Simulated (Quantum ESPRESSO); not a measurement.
# NbC (Niobocarbide) (Fm-3m) in Quantum ESPRESSO: convergence with smearing width

Aim: find how far smearing width must go before the results for NbC (Niobocarbide) settle, at PBE. This setting moves, with any that are tied to it; all else stays.

Everything below comes from runs of Quantum ESPRESSO 7.5. Logs are shortened: lines on timing, memory, paths and dates and some standing lists are left out, and cuts for length are marked.

## (1) Starting point

The structure is cubic, space group Fm-3m (No. 225). Conventional cell: a = 4.469 Å, b = 4.469 Å, c = 4.469 Å, α = 90.00°, β = 90.00°, γ = 90.00°. Nb (site symmetry m-3m) is surrounded by 6 C at 2.23 Å. Around C (site symmetry m-3m) lie 6 Nb at 2.23 Å.

## (2) With smearing width 0.5 eV

pw.in

```
&CONTROL
  calculation = 'scf'
  prefix = 'pwscf'
  outdir = './tmp'
  pseudo_dir = './pseudo'
  tprnfor = .true.
  tstress = .true.
  disk_io = 'nowf'
/
&SYSTEM
  ibrav = 0
  nat = 2
  ntyp = 2
  ecutwfc = 45
  ecutrho = 360
  nbnd = 15
  occupations = 'smearing'
  smearing = 'fd'
  degauss = 0.03674932
/
&ELECTRONS
  conv_thr = 4d-10
  electron_maxstep = 120
  mixing_beta = 0.5
/
ATOMIC_SPECIES
Nb    92.9064 nb_pbe_v1.uspp.F.UPF
C     12.0110 c_pbe_v1.2.uspp.F.UPF
CELL_PARAMETERS angstrom
   0.0000000000    2.2345500000    2.2345500000
   2.2345500000    0.0000000000    2.2345500000
   2.2345500000    2.2345500000    0.0000000000
ATOMIC_POSITIONS crystal
Nb     0.0000000000    0.0000000000    0.0000000000
C      0.5000000000    0.5000000000    0.5000000000
K_POINTS automatic
10 10 10 0 0 0
```

Potentials or basis: GBRV 1.5 PBE.

The run is started by

```
$ OMP_NUM_THREADS=1 pw.x -in pw.in > pw.out
```

pw.out:

```text
This program is part of the open-source Quantum ESPRESSO suite
     for quantum simulation of materials; please cite
         "P. Giannozzi et al., J. Phys.:Condens. Matter 21 395502 (2009);
         "P. Giannozzi et al., J. Phys.:Condens. Matter 29 465901 (2017);
         "P. Giannozzi et al., J. Chem. Phys. 152 154105 (2020);
     in publications or presentations arising from this work. More details at

     Message from routine setup:
     using ibrav=0 with symmetry is DISCOURAGED, use correct ibrav instead

     G-vector sticks info
     --------------------
     sticks:   dense  smooth     PW     G-vecs:    dense   smooth      PW
     Sum         877     439    151                17261     6183    1139

     Using Slab Decomposition

     bravais-lattice index     =            0
     lattice parameter (alat)  =       5.9718  a.u.
     unit-cell volume          =     150.5902 (a.u.)^3
     number of atoms/cell      =            2
     number of atomic types    =            2
     number of electrons       =        17.00
     number of Kohn-Sham states=           15
     kinetic-energy cutoff     =      45.0000  Ry
     charge density cutoff     =     360.0000  Ry
     scf convergence threshold =      4.0E-10
     mixing beta               =       0.5000
     number of iterations used =            8  plain     mixing
     Exchange-correlation= SLA  PW   PBE  PBE
                           (   1   4   3   4   0   0   0)

     celldm(1)=   5.971782  celldm(2)=   0.000000  celldm(3)=   0.000000
     celldm(4)=   0.000000  celldm(5)=   0.000000  celldm(6)=   0.000000

[... 8 lines left out ...]
               b(3) = (  0.707107  0.707107 -0.707107 )

     PseudoPot. # 1 for Nb read from file:
     nb_pbe_v1.uspp.F.UPF
     Pseudo is Ultrasoft + core correction, Zval = 13.0
     Generated by new atomic code, or converted to UPF format
     Using radial grid of  887 points,  6 beta functions with:
                l(1) =   0
                l(2) =   0
                l(3) =   1
                l(4) =   1
                l(5) =   2
                l(6) =   2
     Q(r) pseudized with  6 coefficients,  rinner =    1.000   1.000   1.000
                                                       1.000   1.000

     PseudoPot. # 2 for C  read from file:
     c_pbe_v1.2.uspp.F.UPF
     Pseudo is Ultrasoft + core correction, Zval =  4.0
     Generated by new atomic code, or converted to UPF format
     Using radial grid of  721 points,  4 beta functions with:
                l(1) =   0
                l(2) =   0
                l(3) =   1
                l(4) =   1
     Q(r) pseudized with  8 coefficients,  rinner =    1.100   1.100   1.100

     atomic species   valence    mass     pseudopotential
     Nb               13.00    92.90640     Nb( 1.00)
     C                 4.00    12.01100     C ( 1.00)

     48 Sym. Ops., with inversion, found

   Cartesian axes

     site n.     atom                  positions (alat units)
         1        Nb     tau(   1) = (   0.0000000   0.0000000   0.0000000  )
         2        C      tau(   2) = (   0.7071068   0.7071068   0.7071068  )

     number of k points=    47  Fermi-Dirac smearing, width (Ry)=  0.0367
                       cart. coord. in units 2pi/alat
        k(    1) = (   0.0000000   0.0000000   0.0000000), wk =   0.0020000
        k(    2) = (   0.0707107   0.0707107  -0.0707107), wk =   0.0160000
        k(    3) = (   0.1414214   0.1414214  -0.1414214), wk =   0.0160000
        k(    4) = (   0.2121320   0.2121320  -0.2121320), wk =   0.0160000
        k(    5) = (   0.2828427   0.2828427  -0.2828427), wk =   0.0160000
        k(    6) = (  -0.3535534  -0.3535534   0.3535534), wk =   0.0080000
[... 39 lines left out ...]
        k(   46) = (  -0.0707107  -0.3535534   0.6363961), wk =   0.0480000
        k(   47) = (  -0.7071068   0.2828427   0.0000000), wk =   0.0240000

     Dense  grid:    17261 G-vectors     FFT dimensions: (  40,  40,  40)

     Smooth grid:     6183 G-vectors     FFT dimensions: (  25,  25,  25)

     Initial potential from superposition of free atoms

     starting charge      16.9972, renormalised to      17.0000
     Starting wfcs are   17 randomized atomic wfcs

     Self-consistent Calculation

     iteration #  1     ecut=    45.00 Ry     beta= 0.50
     Davidson diagonalization with overlap
     ethr =  1.00E-02,  avg # of iterations =  3.5

     total energy              =    -129.12167602 Ry
     estimated scf accuracy    <       1.05412025 Ry

     iteration #  2     ecut=    45.00 Ry     beta= 0.50
     Davidson diagonalization with overlap
     ethr =  6.20E-03,  avg # of iterations =  2.0
[... 57 lines left out ...]
     total energy              =    -129.52630893 Ry
     estimated scf accuracy    <          9.4E-10 Ry

     iteration # 11     ecut=    45.00 Ry     beta= 0.50
     Davidson diagonalization with overlap
     ethr =  5.52E-12,  avg # of iterations =  2.0

     End of self-consistent calculation

          k = 0.0000 0.0000 0.0000 (   749 PWs)   bands (ev):

   -36.7288 -12.4515 -12.4515 -12.4515   5.5225  17.6820  17.6820  17.6820
    18.7112  18.7112  18.7112  19.3510  19.3510  26.6017  28.9371

          k = 0.0707 0.0707-0.0707 (   770 PWs)   bands (ev):

   -36.7187 -12.5375 -12.4596 -12.4596   5.7735  16.6869  17.0426  17.0426
    18.1710  18.1710  19.2338  21.0306  21.0306  27.0476  29.5357

          k = 0.1414 0.1414-0.1414 (   776 PWs)   bands (ev):
[... 131 lines left out ...]
   -36.5891 -13.1576 -12.7677 -12.7205   7.0274  14.6752  14.8629  16.9371
    17.6720  21.7125  22.2661  22.3218  25.5547  29.4424  31.1223

          k = 0.0000-0.5657 0.5657 (   764 PWs)   bands (ev):

   -36.5868 -13.1087 -12.8725 -12.6921   7.3436  14.1863  14.8448  15.9399
    18.1965  21.7511  22.3884  23.6020  25.1006  30.4048  30.8774

          k =-0.7071 0.0000 0.0000 (   774 PWs)   bands (ev):

   -36.5857 -13.1911 -12.7398 -12.7398   6.8549  14.8055  15.1029  17.6299
    17.6299  20.9910  22.2416  22.2416  25.4782  29.0374  31.0694

          k = 0.2828 0.1414 0.0000 (   774 PWs)   bands (ev):

   -36.6707 -12.8274 -12.5857 -12.5061   6.8990  13.9675  15.5871  15.6659
    18.0043  20.1724  21.0568  21.9825  24.8896  28.9257  31.8200

          k = 0.3536 0.2121-0.0707 (   773 PWs)   bands (ev):

   -36.6416 -13.0070 -12.6489 -12.5326   7.6184  13.1496  14.7053  15.0704
    18.6995  20.8808  21.6802  23.3329  26.3288  28.8229  32.2388

          k =-0.2828-0.4243 0.5657 (   770 PWs)   bands (ev):
[... 41 lines left out ...]
   -36.5890 -13.0948 -12.8521 -12.7105   7.4593  14.1795  14.6927  15.4051
    18.7868  21.6449  22.3115  23.5219  25.2940  30.4726  31.3164

          k = 0.0000-0.4243 0.5657 (   765 PWs)   bands (ev):

   -36.5902 -13.0014 -12.9794 -12.6713   7.8025  13.5513  14.6319  14.9357
    19.6225  20.9892  22.3657  24.5176  25.1896  31.1141  31.2476

          k =-0.7071 0.1414 0.0000 (   764 PWs)   bands (ev):

   -36.5856 -13.1493 -12.7841 -12.7456   7.1014  14.6541  14.9604  16.1846
    18.2806  22.0548  22.2445  22.2856  25.3063  29.8564  31.0042

          k =-0.1414-0.4243 0.7071 (   754 PWs)   bands (ev):

   -36.5945 -13.0624 -12.8664 -12.6846   7.7641  13.6435  14.5673  14.8848
    19.5748  21.2143  22.3471  23.6136  25.8488  30.4032  32.2075

          k =-0.0707-0.3536 0.6364 (   756 PWs)   bands (ev):

   -36.5889 -13.0239 -12.9288 -12.7118   7.7820  13.7476  14.5685  14.8083
    20.4020  20.4197  22.2896  24.6554  24.6716  31.0224  32.1166

          k =-0.7071 0.2828 0.0000 (   758 PWs)   bands (ev):

   -36.5855 -13.0385 -12.8990 -12.7549   7.5723  14.5412  14.5700  14.6846
    19.7269  21.2081  22.2492  23.7508  24.7370  31.3932  31.9660

     the Fermi energy is    18.8711 ev

!    total energy              =    -129.52630893 Ry
     estimated scf accuracy    <          1.4E-10 Ry
     smearing contrib. (-TS)   =      -0.04646650 Ry
     internal energy E=F+TS    =    -129.47984243 Ry

     The total energy is F=E-TS. E is the sum of the following terms:
     one-electron contribution =      -8.29167433 Ry
     hartree contribution      =      14.76687504 Ry
     xc contribution           =     -22.10199327 Ry
     ewald contribution        =    -113.85304987 Ry

     convergence has been achieved in  11 iterations

     Forces acting on atoms (cartesian axes, Ry/au):

     atom    1 type  1   force =    -0.00000000    0.00000000    0.00000000
     atom    2 type  2   force =    -0.00000000    0.00000000    0.00000000

     Total force =     0.000000     Total SCF correction =     0.000000

     Computing stress (Cartesian axis) and pressure

          total   stress  (Ry/bohr**3)                   (kbar)     P=       54.03
   0.00036726  -0.00000000   0.00000000           54.03       -0.00        0.00
  -0.00000000   0.00036726   0.00000000           -0.00       54.03        0.00
   0.00000000   0.00000000   0.00036726            0.00        0.00       54.03

=------------------------------------------------------------------------------=
   JOB DONE.
=------------------------------------------------------------------------------=
```

Wall time 8.4 s (1 thread of Arm Neoverse V2, shared host); peak memory 0.1 GiB.

Results:

```yaml
Free_energy: -1762.2952 eV
Pressure: 5.4 GPa
Band_gap_on_the_k_mesh: none (metal or under the smearing width)
```

## (3) With smearing width 0.3 eV

Edit pw.in of step 2 so:

```diff
@@ -18,3 +18,3 @@
   smearing = 'fd'
-  degauss = 0.03674932
+  degauss = 0.02204959
 /
```

Potentials or basis: GBRV 1.5 PBE.

The run is started by

```
$ OMP_NUM_THREADS=1 pw.x -in pw.in > pw.out
```

Run time: 8.3 s. Hardware: 1 thread of Arm Neoverse V2, shared host; peak memory 0.1 GiB.

What came out:

```
Free energy            : -1762.0957 eV
Pressure               : 3.5 GPa
Band gap on the k mesh : none (metal or under the smearing width)
```

## (4) With smearing width 0.2 eV

Edit pw.in of step 3 so:

```diff
@@ -18,3 +18,3 @@
   smearing = 'fd'
-  degauss = 0.02204959
+  degauss = 0.01469973
 /
```

The run is started by

```
$ OMP_NUM_THREADS=1 pw.x -in pw.in > pw.out
```

Wall time 7.8 s (1 thread of Arm Neoverse V2, shared host); peak memory 0.1 GiB.

What came out:

```
Free energy            : -1762.0359 eV
Pressure               : 3.0 GPa
Band gap on the k mesh : none (metal or under the smearing width)
```

## (5) With smearing width 0.136 eV

Edit pw.in of step 4 so:

```diff
@@ -18,3 +18,3 @@
   smearing = 'fd'
-  degauss = 0.01469973
+  degauss = 0.00999582
 /
```

The run is started by

```
$ OMP_NUM_THREADS=1 pw.x -in pw.in > pw.out
```

It took 7.8 s on 1 thread of Arm Neoverse V2, shared host; peak memory 0.1 GiB.

Results:

```yaml
Free_energy: -1762.0122 eV
Pressure: 2.7 GPa
Band_gap_on_the_k_mesh: none (metal or under the smearing width)
```

## (6) With smearing width 0.1 eV

Edit pw.in of step 5 so:

```diff
@@ -18,3 +18,3 @@
   smearing = 'fd'
-  degauss = 0.00999582
+  degauss = 0.00734986
 /
```

Potentials or basis: GBRV 1.5 PBE.

The run is started by

```
$ OMP_NUM_THREADS=1 pw.x -in pw.in > pw.out
```

It took 7.7 s on 1 thread of Arm Neoverse V2, shared host; peak memory 0.1 GiB.

The run converged. Its results:

- Free energy: -1762.0042 eV
- Pressure: 2.6 GPa
- Band gap on the k mesh: none (metal or under the smearing width)

## (7) With smearing width 0.05 eV

Edit pw.in of step 6 so:

```diff
@@ -18,3 +18,3 @@
   smearing = 'fd'
-  degauss = 0.00734986
+  degauss = 0.00367493
 /
```

The run is started by

```
$ OMP_NUM_THREADS=1 pw.x -in pw.in > pw.out
```

Wall time 7.8 s (1 thread of Arm Neoverse V2, shared host); peak memory 0.1 GiB.

Results (log left out):

* Free energy: -1761.9988 eV
* Pressure: 2.5 GPa
* Band gap on the k mesh: none (metal or under the smearing width)

## (8) With smearing width 0.025 eV

Edit pw.in of step 7 so:

```diff
@@ -18,3 +18,3 @@
   smearing = 'fd'
-  degauss = 0.00367493
+  degauss = 0.00183747
 /
```

The run is started by

```
$ OMP_NUM_THREADS=1 pw.x -in pw.in > pw.out
```

Run time: 7.8 s. Hardware: 1 thread of Arm Neoverse V2, shared host; peak memory 0.1 GiB.

The run converged. Its results:

- Free energy: -1761.9977 eV
- Pressure: 2.5 GPa
- Band gap on the k mesh: none (metal or under the smearing width)

## (9) With smearing width 0.01 eV

Edit pw.in of step 8 so:

```diff
@@ -18,3 +18,3 @@
   smearing = 'fd'
-  degauss = 0.00183747
+  degauss = 0.00073499
 /
```

Potentials or basis: GBRV 1.5 PBE.

The run is started by

```
$ OMP_NUM_THREADS=1 pw.x -in pw.in > pw.out
```

Run time: 7.7 s. Hardware: 1 thread of Arm Neoverse V2, shared host; peak memory 0.1 GiB.

It converged, with:

```yaml
Free_energy: -1761.9971 eV
Pressure: 2.5 GPa
Band_gap_on_the_k_mesh: none (metal or under the smearing width)
```

## (10) The series at a glance

```csv
smearing width,"energy less the tightest run, at zero smearing (meV/atom)",pressure (GPa),SCF cycles,CPU time (s),peak memory (GiB)
0.5 eV,8.90,5.40,11,8.4,0.1
0.3 eV,5.57,3.55,11,8.3,0.1
0.2 eV,3.60,2.96,10,7.8,0.1
0.136 eV,1.72,2.69,10,7.8,0.1
0.1 eV,0.62,2.58,10,7.7,0.1
0.05 eV,-0.25,2.51,10,7.8,0.1
0.025 eV,-0.13,2.50,10,7.8,0.1
0.01 eV,0.00,2.50,10,7.7,0.1
```

Against the tightest run, the energy stays within 1 meV/atom from 0.1 eV on; the pressure stays within 0.1 GPa from 0.1 eV on. Narrower smearing needs a denser k mesh, so at a fixed mesh the narrowest width isn't the most accurate. The tightest run that finished is the yardstick and may itself not be fully converged.
